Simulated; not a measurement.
## NbRh: a vibration from a frozen displacement

Method: DFT PBEsol, scalar-relativistic, plane waves, PAW. Settings: plane waves to 420 eV, k-mesh 16×16×12 (Γ-centred), Gaussian smearing 0.15 eV. No spin polarisation. Energies are free energies at this smearing, counted from the undisturbed cell; pressure is positive in compression.

Reference structure (as given, not relaxed at this level; it stands at -0.7 GPa, and it needn't be the usual structure):

```xyz
2
Lattice="2.8420 0.0000 0.0000 0.0000 2.8420 0.0000 0.0000 0.0000 3.8090" Properties=species:S:1:pos:R:3 pbc="T T T"
Nb    0.0000    0.0000    0.0000
Rh    1.4210    1.4210    1.9045
```

Every Nb atom is moved by x along the Cartesian unit vector (-0.513, -0.513, -0.688); the cell and all other atoms stay fixed. The cell's volume is 30.77 Å³; the moved atoms weigh 92.906 u together and the others 102.906 u. Some rows repeat others by symmetry and weren't run.

| x (Å) | ΔE (meV/cell) | total force on the moved atoms along the move (eV/Å) | pressure (GPa) |
| --- | --- | --- | --- |
| -0.1000 | 31.81 | 0.6409 | 0.0111 |
| -0.0875 | 24.31 | 0.5589 | -0.1679 |
| -0.0750 | 17.83 | 0.4776 | -0.3226 |
| -0.0625 | 12.37 | 0.3970 | -0.4531 |
| -0.0500 | 7.91 | 0.3169 | -0.5597 |
| -0.0375 | 4.44 | 0.2370 | -0.6424 |
| -0.0250 | 1.97 | 0.1578 | -0.7014 |
| -0.0125 | 0.49 | 0.0789 | -0.7368 |
| 0.0000 | 0.00 | 0.0000 | -0.7486 |
| 0.0125 | 0.49 | -0.0789 | -0.7368 |
| 0.0250 | 1.97 | -0.1578 | -0.7014 |
| 0.0375 | 4.44 | -0.2370 | -0.6424 |
| 0.0500 | 7.91 | -0.3169 | -0.5597 |
| 0.0625 | 12.37 | -0.3970 | -0.4531 |
| 0.0750 | 17.83 | -0.4776 | -0.3226 |
| 0.0875 | 24.31 | -0.5589 | -0.1679 |
| 0.1000 | 31.81 | -0.6409 | 0.0111 |

Problem. What frequency belongs to this motion?

Solution. The force constant is k = −dF/dx = 6.308 eV/Å², from the parabola through x = -0.0125, 0 and 0.0125. In every cell the moved atoms swing against the rest, so the mass is μ = m₁m₂/(m₁ + m₂) = 48.825 u, and ν̃ = 521.5 cm⁻¹ × √(|k|/μ) = 187 cm⁻¹. The pattern needn't be a normal mode: ν̃² is then a weighted mean of the squared nonzero frequencies at the zone centre of this cell, so it lies between the lowest and the highest of them.

Problem. How far does the harmonic law reach?

Solution. At x = -0.100 Å, kx²/2 = 31.54 meV against the computed 31.81 meV (+0.8 %): the well is still close to harmonic there.

In a metal these slopes depend on the k mesh and the smearing.

Run times: 9 of the runs behind this (PBEsol single point; inputs of 2 atoms) needed 7.9 to 72 s of wall time each (median 47 s), on one thread of Arm Neoverse V1 or Intel Xeon Platinum 8488C (Sapphire Rapids). Launch command: `dft run input.yaml --threads 1 --pin off --max-ram 2560MiB --backend cpu --events-out ev --progress --plain --runs-dir out`. The hosts were shared, and the program was a development build.
